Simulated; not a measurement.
# BW: equation of state with PBEsol

Crystal: BW.

```xyz
4
Lattice="1.5809 -4.2411 0.0000 1.5809 4.2411 0.0000 0.0000 0.0000 3.0951" Properties=species:S:1:pos:R:3 pbc="T T T"
W     1.5809    3.0145    0.7738
W     1.5809   -3.0145    2.3213
B     1.5809    0.5176    0.7738
B     1.5809   -0.5176    2.3213
```

The cell comes from a database or a generator and needn't be the stable form of this composition.

| Item | Value |
| --- | --- |
| Program | unnamed code |
| Task | equation of state |
| Functional | PBEsol |
| Potentials or basis | built-in PAW |
| Cutoff | 420 eV |
| Density cutoff | 1680 eV |
| k mesh | 9 × 9 × 9 |
| Occupations | fermi-dirac, width 0.05 eV |
| Spin | no spin polarisation |

The equilibrium volume is 10.26 Å³/atom and the bulk modulus at fixed shape and positions is 361 GPa. The pressure derivative of the bulk modulus is 4.2.

Energy against volume, from the lowest point:
```csv
volume (Å³/atom),energy (meV/atom)
9.754,30.13
9.961,9.55
10.169,0.00
10.376,0.38
10.584,9.71
10.791,27.10
10.999,51.77
```

All runs of the series together: 20 s on 2 threads of Arm Neoverse V2 (shared host).

Caveat: the cell was scaled at fixed shape and fractional positions, which overstates the stiffness of a crystal with free parameters, most of all of layers and chains. Spin-orbit coupling is left out, which matters for the levels of W.
